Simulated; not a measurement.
# BeNi: moment against volume

Aim: scale the cell of BeNi and follow its moments, with and without spin polarisation. Methods of the runs shown: LAPW and crystal datasets. Companion runs by PAW are cited. Its runs: free moments (LAPW); volume scaled by 0.66 (LAPW); volume scaled by 0.8 (LAPW); volume scaled by 0.8, no spin polarisation (LAPW); volume scaled by 0.92 (LAPW); volume scaled by 0.96 (LAPW and crystal datasets); volume scaled by 0.96, no spin polarisation (LAPW); volume scaled by 1.25 (LAPW); volume scaled by 1.25, no spin polarisation (LAPW).

Program: an electronic-structure code. Level of theory: DFT PBE, with the methods named in each step. These are calculated values, not measurements.

### 1 The system as given

Symmetry: Pm-3m, No. 221, cubic system. The conventional cell has a = 2.587 Å, b = 2.587 Å, c = 2.587 Å, α = 90.00°, β = 90.00°, γ = 90.00°. Be (site symmetry m-3m) is surrounded by 8 Ni at 2.24 Å. Ni (site symmetry m-3m) has 8 Be at 2.24 Å as nearest neighbours.

As a file:

```xyz
2
Lattice="2.5870 0.0000 0.0000 0.0000 2.5870 0.0000 0.0000 0.0000 2.5870" Properties=species:S:1:pos:R:3 pbc="T T T"
Be    0.0000    0.0000    0.0000
Ni    1.2935    1.2935    1.2935
```

Atoms are numbered in the order of the input: Be1, Ni2.

### 2 Free moments, LAPW

File input.yaml:

```yaml
crystal:
  lattice:
    - [2.58699959, 0.0, 0.0]
    - [0.0, 2.58699959, 0.0]
    - [0.0, 0.0, 2.58699959]
  atoms:
    - { symbol: Be, position: [0.0, 0.0, 0.0] }
    - { symbol: Ni, position: [0.5, 0.5, 0.5], spin: 1.5 }
magnetization:
  spin_polarized: true
kpoints:
  mp_grid: { grid: [13, 13, 13] }
scf:
  occupations: { method: fermi_dirac, width: 0.03 }
  lower_state_search: "off"
hamiltonian:
  xc: pbe
  pseudopotentials: { kind: all_electron, lapw: { basis_error: 0.001 } }
output:
  forces: true
  stress: true
  eigenvalues: false
  populations: true
```

Launch:

```sh
$ dft run input.yaml --threads 1 --pin off --max-ram 3072MiB --backend cpu --events-out ev --progress --plain --runs-dir out
```

Log, shortened:

```text
settings of this run that can trade accuracy for cost: output.eigenvalues: false. Do not mix this run's numbers with those of runs without the same settings; the input reference describes each key
Be: projections on atomic orbitals take those of the free atom 1s2 2s2, of charge +0.00 (hamiltonian.pseudopotentials.projection_atoms)
Ni: projections on atomic orbitals take those of the free atom 1s2 2s2 2p6 3s2 3p6 3d8 4s2, of charge +0.00 (hamiltonian.pseudopotentials.projection_atoms)
LAPW: plane waves up to 8.620 Å⁻¹, error target 1.0e-3 eV per atom; small_component_spin mean_spin; Be in spheres of 0.947 Å, 4 of its electrons in bands, Dirac shells []; Ni in spheres of 1.293 Å, 18 of its electrons in bands, Dirac shells []
[...]
Pseudopotentials: kind: all_electron
Pseudopotential: Be, LAPW, valence charge 4, Koelling and Harmon's equation, gaussian nucleus
Pseudopotential: Ni, LAPW, valence charge 18, Koelling and Harmon's equation, gaussian nucleus
Functional definition: PBE
[...]
Crystal: 2 atoms, lattice volume = 17.314 Å³
Basis set: ecut = 283.128586051993 eV, 179 PW (Γ), exchange–correlation at level 2
Bands: 16, of which v1, the nominal top of the filled ones, is band 11 counted from 1 (10 counted from 0)
Symmetry: 48 space group operations
Space group: Pm-3m (ITA 221), of the structure as read, at distance tolerance 2.6e-5 Å
[...]
the basis was enlarged: its passes take 355.0 KiB over the memory plan, 2 of 2 planned eigensolver slots
[...]
SCF iter  21: F=-41785.694046 eV  HF=-41785.694046 eV  |F-HF|=1.46e-11  |Δ(HF+E_count)|=  3.27e-10  Δρ=2.55e-8 (↑2.55e-8 ↓2.50e-8)  dr2=2.04e-15  dr2_m=1.01e-13  M=0.035 μB ∫|m|=0.035 μB  ethr=1.00e-12  ⟨swp⟩=2.0  Hψ=7041  notcnv=0
[...]
SCF converged after 21 iterations
Magnetization: 0.0347 μB (11.0174 up, 10.9826 down)
Absolute magnetization: 0.0353 μB (∫|ρ↑−ρ↓|)
Spin contamination: 0.0001 ħ² per cell (⟨S²⟩ above its minimum at these occupations)
Per-site moments (μB) at R_I (Å): [(0.0010427680056006583, 0.9469075554099088), (0.033224090852167265, 1.2934997757253468)]
Free energy (F): -41785.694046 eV
[...]
E sigma→0 (E₀):  -41785.691693 eV
Entropy (-TS):   -0.004705 eV (-2.353 meV/atom)
Fermi energy:    15.640392 eV
[...]
--- Forces (eV/Å), atoms counted from 1 ---
  atom   1  Be    -0.00000000    -0.00000000    -0.00000000
  atom   2  Ni     0.00000000     0.00000000     0.00000000
[...]
--- Stress (GPa, compression-positive) ---
        5.318337       0.000000       0.000000
        0.000000       5.318337       0.000000
        0.000000       0.000000       5.318337
  P = ⅓ Tr σ = 5.3183 GPa (53.183 kbar)
--- Löwdin populations: 2 sites ---
  site symbol       q [e]    m [muB]
     0     Be      3.0840     0.0001
     1     Ni     28.1155     0.0339
  spilling = 0.025015 (of n_electrons = 32.000000)
settings of this run that can trade accuracy for cost: output.eigenvalues: false. Do not mix this run's numbers with those of runs without the same settings; the input reference describes each key
```

Wall time 37 s (1 thread of Arm Neoverse V1, shared host); peak memory 0.4 GiB.

Read from it: total moment 0.03 μB; site moments Be1 0.00, Ni2 0.03 μB; pressure 5.32 GPa.

### 3 Volume scaled by 0.66, LAPW

input.yaml, as its differences from that of step 2:

```diff
@@ -2,5 +2,5 @@
   lattice:
-    - [2.58699959, 0.0, 0.0]
-    - [0.0, 2.58699959, 0.0]
-    - [0.0, 0.0, 2.58699959]
+    - [2.2523938787, 0.0, 0.0]
+    - [0.0, 2.2523938787, 0.0]
+    - [0.0, 0.0, 2.2523938787]
   atoms:
```

Launch:

```sh
$ dft run input.yaml --threads 1 --pin off --max-ram 3072MiB --backend cpu --events-out ev --progress --plain --runs-dir out
```

Log, shortened:

```text
settings of this run that can trade accuracy for cost: output.eigenvalues: false. Do not mix this run's numbers with those of runs without the same settings; the input reference describes each key
Be: projections on atomic orbitals take those of the free atom 1s2 2s2, of charge +0.00 (hamiltonian.pseudopotentials.projection_atoms)
Ni: projections on atomic orbitals take those of the free atom 1s2 2s2 2p6 3s2 3p6 3d8 4s2, of charge +0.00 (hamiltonian.pseudopotentials.projection_atoms)
LAPW: plane waves up to 10.138 Å⁻¹, error target 1.0e-3 eV per atom; small_component_spin mean_spin; Be in spheres of 0.824 Å, 4 of its electrons in bands, Dirac shells []; Ni in spheres of 1.126 Å, 18 of its electrons in bands, Dirac shells []
[...]
[... 4 set-up lines as earlier in the session ...]
[...]
WARN: the starting moments were not kept: the SCF closed with an absolute magnetisation of 4.8e-7 μB, where they sum to 1.5 μB in size (1 site). That is at most 0.1 of that sum. Measured as dr2_m measures the in/out step, that magnetisation stands 4.0e-14 eV from none, at or under the [...]
Magnetization: 0.0000 μB (11.0000 up, 11.0000 down)
Absolute magnetization: 0.0000 μB (∫|ρ↑−ρ↓|)
Spin contamination: 0.0000 ħ² per cell (⟨S²⟩ above its minimum at these occupations)
Per-site moments (μB) at R_I (Å): [(7.483474417924185e-8, 0.8244333666477567), (2.8499640336576704e-7, 1.126196922568352)]
Free energy (F): -41782.931888 eV
[...]
E sigma→0 (E₀):  -41782.931115 eV
Entropy (-TS):   -0.001546 eV (-0.773 meV/atom)
Fermi energy:    25.473640 eV
[...]
--- Forces (eV/Å), atoms counted from 1 ---
  atom   1  Be    -0.00000000     0.00000000     0.00000000
  atom   2  Ni     0.00000000     0.00000000     0.00000000
[...]
--- Stress (GPa, compression-positive) ---
      204.988334       0.000000       0.000000
        0.000000     204.988334       0.000000
        0.000000       0.000000     204.988334
  P = ⅓ Tr σ = 204.9883 GPa (2049.883 kbar)
--- Löwdin populations: 2 sites ---
  site symbol       q [e]    m [muB]
     0     Be      3.0630     0.0000
     1     Ni     28.1739     0.0000
  spilling = 0.023848 (of n_electrons = 32.000000)
settings of this run that can trade accuracy for cost: output.eigenvalues: false. Do not mix this run's numbers with those of runs without the same settings; the input reference describes each key
```

It took 30 s on 1 thread of Arm Neoverse V1, shared host; peak memory 0.42 GiB.

In short: total moment 0.00 μB; site moments Be1 0.00, Ni2 0.00 μB; pressure 204.99 GPa.

### 4 Volume scaled by 0.8, LAPW

input.yaml, as its differences from that of step 3:

```diff
@@ -2,5 +2,5 @@
   lattice:
-    - [2.2523938787, 0.0, 0.0]
-    - [0.0, 2.2523938787, 0.0]
-    - [0.0, 0.0, 2.2523938787]
+    - [2.4015576819, 0.0, 0.0]
+    - [0.0, 2.4015576819, 0.0]
+    - [0.0, 0.0, 2.4015576819]
   atoms:
```

Launch:

```sh
$ dft run input.yaml --threads 1 --pin off --max-ram 3072MiB --backend cpu --events-out ev --progress --plain --runs-dir out
```

Log, shortened:

```text
settings of this run that can trade accuracy for cost: output.eigenvalues: false. Do not mix this run's numbers with those of runs without the same settings; the input reference describes each key
Be: projections on atomic orbitals take those of the free atom 1s2 2s2, of charge +0.00 (hamiltonian.pseudopotentials.projection_atoms)
Ni: projections on atomic orbitals take those of the free atom 1s2 2s2 2p6 3s2 3p6 3d8 4s2, of charge +0.00 (hamiltonian.pseudopotentials.projection_atoms)
LAPW: plane waves up to 9.410 Å⁻¹, error target 1.0e-3 eV per atom; small_component_spin mean_spin; Be in spheres of 0.879 Å, 4 of its electrons in bands, Dirac shells []; Ni in spheres of 1.201 Å, 18 of its electrons in bands, Dirac shells []
[...]
[... 4 set-up lines as earlier in the session ...]
[...]
WARN: the starting moments were not kept: the SCF closed with an absolute magnetisation of 8.5e-7 μB, where they sum to 1.5 μB in size (1 site). That is at most 0.1 of that sum. Measured as dr2_m measures the in/out step, that magnetisation stands 7.3e-14 eV from none, at or under the [...]
Magnetization: -0.0000 μB (11.0000 up, 11.0000 down)
Absolute magnetization: 0.0000 μB (∫|ρ↑−ρ↓|)
Spin contamination: 0.0000 ħ² per cell (⟨S²⟩ above its minimum at these occupations)
Per-site moments (μB) at R_I (Å): [(7.1496096154533e-8, 0.8790311071304843), (-4.6055210312090367e-7, 1.2007788230570002)]
Free energy (F): -41784.935750 eV
[...]
E sigma→0 (E₀):  -41784.934552 eV
Entropy (-TS):   -0.002397 eV (-1.199 meV/atom)
Fermi energy:    20.430244 eV
[...]
--- Forces (eV/Å), atoms counted from 1 ---
  atom   1  Be    -0.00000000     0.00000000     0.00000000
  atom   2  Ni     0.00000000    -0.00000000    -0.00000000
[...]
--- Stress (GPa, compression-positive) ---
       77.407063       0.000000       0.000000
        0.000000      77.407063      -0.000000
        0.000000      -0.000000      77.407063
  P = ⅓ Tr σ = 77.4071 GPa (774.071 kbar)
--- Löwdin populations: 2 sites ---
  site symbol       q [e]    m [muB]
     0     Be      3.0729     0.0000
     1     Ni     28.1422    -0.0000
  spilling = 0.024529 (of n_electrons = 32.000000)
settings of this run that can trade accuracy for cost: output.eigenvalues: false. Do not mix this run's numbers with those of runs without the same settings; the input reference describes each key
```

It took 29 s on 1 thread of Arm Neoverse V1, shared host; peak memory 0.4 GiB.

In short: total moment 0.00 μB; site moments Be1 0.00, Ni2 0.00 μB; pressure 77.41 GPa.

### 5 Volume scaled by 0.8, no spin polarisation, LAPW

input.yaml, as its differences from that of step 4:

```diff
@@ -7,5 +7,3 @@
     - { symbol: Be, position: [0.0, 0.0, 0.0] }
-    - { symbol: Ni, position: [0.5, 0.5, 0.5], spin: 1.5 }
-magnetization:
-  spin_polarized: true
+    - { symbol: Ni, position: [0.5, 0.5, 0.5] }
 kpoints:
@@ -22,2 +20 @@
   eigenvalues: false
-  populations: true
```

Launch:

```sh
$ dft run input.yaml --threads 1 --pin off --max-ram 3072MiB --backend cpu --events-out ev --progress --plain --runs-dir out
```

Log, shortened:

```text
settings of this run that can trade accuracy for cost: output.eigenvalues: false. Do not mix this run's numbers with those of runs without the same settings; the input reference describes each key
LAPW: plane waves up to 9.410 Å⁻¹, error target 1.0e-3 eV per atom; small_component_spin mean_spin; Be in spheres of 0.879 Å, 4 of its electrons in bands, Dirac shells []; Ni in spheres of 1.201 Å, 18 of its electrons in bands, Dirac shells []
[...]
[... 4 set-up lines as earlier in the session ...]
[...]
Crystal: 2 atoms, lattice volume = 13.851 Å³
Basis set: ecut = 337.3422371472998 eV, 179 PW (Γ), exchange–correlation at level 2
[...]
the basis was enlarged: its passes take 260.9 KiB over the memory plan, 1 of 1 planned eigensolver slots
[...]
SCF iter   7: F=-41784.935734 eV  HF=-41784.935734 eV  |F-HF|=5.82e-11  |Δ(HF+E_count)|=   1.53e-8  Δρ=1.19e-6  dr2=6.77e-11  ethr=4.27e-11  ⟨swp⟩=2.9  Hψ=3541  notcnv=0
[...]
SCF converged after 7 iterations
Free energy (F): -41784.935734 eV
[...]
E sigma→0 (E₀):  -41784.934535 eV
Entropy (-TS):   -0.002398 eV (-1.199 meV/atom)
Fermi energy:    20.430209 eV
[...]
--- Forces (eV/Å), atoms counted from 1 ---
  atom   1  Be    -0.00000000     0.00000000    -0.00000000
  atom   2  Ni    -0.00000000     0.00000000     0.00000000
[...]
--- Stress (GPa, compression-positive) ---
       77.407307       0.000000       0.000000
        0.000000      77.407307      -0.000000
        0.000000      -0.000000      77.407307
  P = ⅓ Tr σ = 77.4073 GPa (774.073 kbar)
settings of this run that can trade accuracy for cost: output.eigenvalues: false. Do not mix this run's numbers with those of runs without the same settings; the input reference describes each key
```

Wall time 8.1 s (1 thread of Arm Neoverse V1, shared host); peak memory 0.3 GiB.

Read from it: pressure 77.41 GPa.

### 6 Volume scaled by 0.92, LAPW

File input.yaml:

```yaml
crystal:
  lattice:
    - [2.5160868947, 0.0, 0.0]
    - [0.0, 2.5160868947, 0.0]
    - [0.0, 0.0, 2.5160868947]
  atoms:
    - { symbol: Be, position: [0.0, 0.0, 0.0] }
    - { symbol: Ni, position: [0.5, 0.5, 0.5], spin: 1.5 }
magnetization:
  spin_polarized: true
kpoints:
  mp_grid: { grid: [13, 13, 13] }
scf:
  occupations: { method: fermi_dirac, width: 0.03 }
  lower_state_search: "off"
hamiltonian:
  xc: pbe
  pseudopotentials: { kind: all_electron, lapw: { basis_error: 0.001 } }
output:
  forces: true
  stress: true
  eigenvalues: false
  populations: true
```

Launch:

```sh
$ dft run input.yaml --threads 1 --pin off --max-ram 3072MiB --backend cpu --events-out ev --progress --plain --runs-dir out
```

Log, shortened:

```text
settings of this run that can trade accuracy for cost: output.eigenvalues: false. Do not mix this run's numbers with those of runs without the same settings; the input reference describes each key
Be: projections on atomic orbitals take those of the free atom 1s2 2s2, of charge +0.00 (hamiltonian.pseudopotentials.projection_atoms)
Ni: projections on atomic orbitals take those of the free atom 1s2 2s2 2p6 3s2 3p6 3d8 4s2, of charge +0.00 (hamiltonian.pseudopotentials.projection_atoms)
LAPW: plane waves up to 8.909 Å⁻¹, error target 1.0e-3 eV per atom; small_component_spin mean_spin; Be in spheres of 0.921 Å, 4 of its electrons in bands, Dirac shells []; Ni in spheres of 1.258 Å, 18 of its electrons in bands, Dirac shells []
[...]
[... 4 set-up lines as earlier in the session ...]
[...]
WARN: the starting moments were not kept: the SCF closed with an absolute magnetisation of 6.3e-7 μB, where they sum to 1.5 μB in size (1 site). That is at most 0.1 of that sum. Measured as dr2_m measures the in/out step, that magnetisation stands 7.7e-14 eV from none, at or under the [...]
Magnetization: -0.0000 μB (11.0000 up, 11.0000 down)
Absolute magnetization: 0.0000 μB (∫|ρ↑−ρ↓|)
Spin contamination: 0.0000 ħ² per cell (⟨S²⟩ above its minimum at these occupations)
Per-site moments (μB) at R_I (Å): [(-4.4025633583189006e-8, 0.9209517078660601), (-5.367319797500159e-7, 1.2580434286036835)]
Free energy (F): -41785.566871 eV
[...]
E sigma→0 (E₀):  -41785.564924 eV
Entropy (-TS):   -0.003894 eV (-1.947 meV/atom)
Fermi energy:    17.310515 eV
[...]
--- Forces (eV/Å), atoms counted from 1 ---
  atom   1  Be    -0.00000000     0.00000000    -0.00000000
  atom   2  Ni     0.00000000     0.00000000     0.00000000
[...]
--- Stress (GPa, compression-positive) ---
       25.506756       0.000000       0.000000
        0.000000      25.506756       0.000000
        0.000000       0.000000      25.506756
  P = ⅓ Tr σ = 25.5068 GPa (255.068 kbar)
--- Löwdin populations: 2 sites ---
  site symbol       q [e]    m [muB]
     0     Be      3.0795    -0.0000
     1     Ni     28.1235    -0.0000
  spilling = 0.024905 (of n_electrons = 32.000000)
settings of this run that can trade accuracy for cost: output.eigenvalues: false. Do not mix this run's numbers with those of runs without the same settings; the input reference describes each key
```

It took 32 s on 1 thread of Arm Neoverse V1, shared host; peak memory 0.4 GiB.

Result: total moment 0.00 μB; site moments Be1 0.00, Ni2 0.00 μB; pressure 25.51 GPa.

### 7 Volume scaled by 0.96, LAPW

input.yaml, as its differences from that of step 6:

```diff
@@ -2,5 +2,5 @@
   lattice:
-    - [2.5160868947, 0.0, 0.0]
-    - [0.0, 2.5160868947, 0.0]
-    - [0.0, 0.0, 2.5160868947]
+    - [2.5520358501, 0.0, 0.0]
+    - [0.0, 2.5520358501, 0.0]
+    - [0.0, 0.0, 2.5520358501]
   atoms:
```

Launch:

```sh
$ dft run input.yaml --threads 1 --pin off --max-ram 3072MiB --backend cpu --events-out ev --progress --plain --runs-dir out
```

Log, shortened:

```text
settings of this run that can trade accuracy for cost: output.eigenvalues: false. Do not mix this run's numbers with those of runs without the same settings; the input reference describes each key
Be: projections on atomic orbitals take those of the free atom 1s2 2s2, of charge +0.00 (hamiltonian.pseudopotentials.projection_atoms)
Ni: projections on atomic orbitals take those of the free atom 1s2 2s2 2p6 3s2 3p6 3d8 4s2, of charge +0.00 (hamiltonian.pseudopotentials.projection_atoms)
LAPW: plane waves up to 8.760 Å⁻¹, error target 1.0e-3 eV per atom; small_component_spin mean_spin; Be in spheres of 0.934 Å, 4 of its electrons in bands, Dirac shells []; Ni in spheres of 1.276 Å, 18 of its electrons in bands, Dirac shells []
[...]
[... 4 set-up lines as earlier in the session ...]
[...]
WARN: the starting moments were not kept: the SCF closed with an absolute magnetisation of 1.9e-6 μB, where they sum to 1.5 μB in size (1 site). That is at most 0.1 of that sum. Measured as dr2_m measures the in/out step, that magnetisation stands 7.8e-13 eV from none, at or under the [...]
Magnetization: -0.0000 μB (11.0000 up, 11.0000 down)
Absolute magnetization: 0.0000 μB (∫|ρ↑−ρ↓|)
Spin contamination: 0.0000 ħ² per cell (⟨S²⟩ above its minimum at these occupations)
Per-site moments (μB) at R_I (Å): [(-1.2064332666206212e-7, 0.9341099385859009), (-1.7338056252924616e-6, 1.2760179060358425)]
Free energy (F): -41785.652202 eV
[...]
E sigma→0 (E₀):  -41785.649988 eV
Entropy (-TS):   -0.004428 eV (-2.214 meV/atom)
Fermi energy:    16.441890 eV
[...]
--- Forces (eV/Å), atoms counted from 1 ---
  atom   1  Be    -0.00000000     0.00000000     0.00000000
  atom   2  Ni     0.00000000     0.00000000     0.00000000
[...]
--- Stress (GPa, compression-positive) ---
       14.366787       0.000000       0.000000
        0.000000      14.366787       0.000000
        0.000000       0.000000      14.366787
  P = ⅓ Tr σ = 14.3668 GPa (143.668 kbar)
--- Löwdin populations: 2 sites ---
  site symbol       q [e]    m [muB]
     0     Be      3.0817    -0.0000
     1     Ni     28.1189    -0.0000
  spilling = 0.024980 (of n_electrons = 32.000000)
settings of this run that can trade accuracy for cost: output.eigenvalues: false. Do not mix this run's numbers with those of runs without the same settings; the input reference describes each key
```

Run time: 33 s. Hardware: 1 thread of Arm Neoverse V1, shared host; peak memory 0.4 GiB.

In short: total moment 0.00 μB; site moments Be1 0.00, Ni2 0.00 μB; pressure 14.37 GPa.

### 8 Volume scaled by 0.96, crystal datasets

input.yaml, as its differences from that of step 7:

```diff
@@ -17,3 +17,3 @@
   xc: pbe
-  pseudopotentials: { kind: all_electron, lapw: { basis_error: 0.001 } }
+  pseudopotentials: { kind: all_electron, datasets: crystal }
 output:
@@ -22,2 +22 @@
   eigenvalues: false
-  populations: true
```

Launch:

```sh
$ dft run input.yaml --threads 1 --pin off --max-ram 3072MiB --backend cpu --events-out ev --progress --plain --runs-dir out
```

Log, shortened:

```text
settings of this run that can trade accuracy for cost: output.eigenvalues: false. Do not mix this run's numbers with those of runs without the same settings; the input reference describes each key
[...]
[... 1 set-up line as earlier in the session ...]
Pseudopotential: Be, paw, valence charge 2, recommended cutoff 300 eV (normal), Koelling and Harmon's equation, gaussian nucleus
Pseudopotential: Ni, paw, valence charge 18, recommended cutoff 300 eV (normal), Koelling and Harmon's equation, gaussian nucleus
[... 1 set-up line as earlier in the session ...]
[...]
Crystal: 2 atoms, lattice volume = 16.621 Å³
Basis set: ecut = 300 eV, 179 PW (Γ), exchange–correlation on 30×30×30 points (8 copies of the dense FFT grid, shifted against one another)
Bands: 15, of which v1, the nominal top of the filled ones, is band 10 counted from 1 (9 counted from 0)
[... 1 set-up line as earlier in the session ...]
[...]
Past the cutoffs: a stress includes -0.0016 GPa for waves and charges beyond them, in addition to the slope of what the spheres take
In the spheres:  the bands' charges fall short by 1.2e-7 e at most (sound up to 1e-3)
Fermi energy:    16.441911 eV
[...]
  The terms above E_closure are by the made datasets' own strengths, without shells solved beside the bands.
--- Forces (eV/Å), atoms counted from 1 ---
  atom   1  Be    -0.00000000    -0.00000000    -0.00000000
  atom   2  Ni    -0.00000000     0.00000000    -0.00000000
[...]
--- Stress (GPa, compression-positive) ---
       14.378786       0.000000       0.000000
        0.000000      14.378786       0.000000
        0.000000       0.000000      14.378786
  P = ⅓ Tr σ = 14.3788 GPa (143.788 kbar)
settings of this run that can trade accuracy for cost: output.eigenvalues: false. Do not mix this run's numbers with those of runs without the same settings; the input reference describes each key
```

Wall time 16 s (1 thread of Arm Neoverse V1, shared host); peak memory 0.45 GiB.

In short: total moment 0.00 μB; site moments Be1 0.00, Ni2 0.00 μB; pressure 14.38 GPa.

(Continued in part 2 of 2.)
